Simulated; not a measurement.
Runs of the program on Bi2Te2Se. Symmetry: R-3m, No. 166, trigonal system. The conventional cell has a = 4.322 Å, b = 4.322 Å, c = 31.757 Å, α = 90.00°, β = 90.00°, γ = 120.00°. Bi (site symmetry 3m) is surrounded by 3 Te at 3.05 Å and 3 Se at 3.11 Å. Around Te (site symmetry 3m) lie 3 Bi at 3.05 Å. Se (site symmetry -3m) is surrounded by 6 Bi at 3.11 Å. The cell is a database's computed one.

```csv
task,level,potentials or basis,cell,k mesh,cutoff (eV),points for each segment of the path,gap on the mesh (eV),pressure (GPa),relaxed volume (Å³/atom),largest force (eV/Å)
relaxation of cell and atoms,PBEsol+D4,built-in PAW,relaxed,7 × 7 × 7,420,-,-,0.0,30.59,-
single point,PBE,built-in PAW,as given,13 × 13 × 13,420,-,0.47,0.9,-,(b)
relaxation of cell and atoms,BLYP+D4,built-in PAW,relaxed,7 × 7 × 7,420,-,0.12,0.0,32.61,0.01
band structure,PBE,PseudoDojo standard (PBE files),as given,7 × 7 × 7,1170,14,(a),0.8,-,(c)
```

Alike in all rows: no spin polarisation; smearing fermi-dirac 0.05 eV.

Problem. Estimate the missing entries.

Solution. (a) 0.46; (b) 0.13; (c) 0.14.

Caveats: spin-orbit coupling is left out, which as a rule narrows the gap of such compounds by several tenths of an eV (some runs); the plane-wave basis is chosen anew once the cell has moved, so the energies of steps on either side of that aren't comparable (some runs); the PAW data sets come from PBE, with cores solved anew for the run's functional, which leaves a small shift of forces and pressure (some runs); odd divisions of the mesh miss points on the zone boundary, where band edges often lie, so the gap on the mesh can be too wide (some runs); spin-orbit coupling is left out, which moves the levels of the heavy elements (some runs).

A k mesh can miss the band edges, and the runs leave out spin-orbit coupling on Bi, Se, Te.

Wall-clock times with 5 atoms in the input: PBE single point, 30 s; BLYP+D4 cell relaxation, 36 s; PBEsol+D4 cell relaxation, 42 s; PBE band structure, 75 s. They ran on 2 threads of AMD EPYC 7B13 (Zen 3). Launch command: `dft run input.yaml --threads 2 --pin off --max-ram 5120MiB --backend cpu --events-out ev --progress --plain --runs-dir out`. The times give a sense of scale, and aren't a controlled comparison. The hosts were shared with other jobs. The program was a development build.
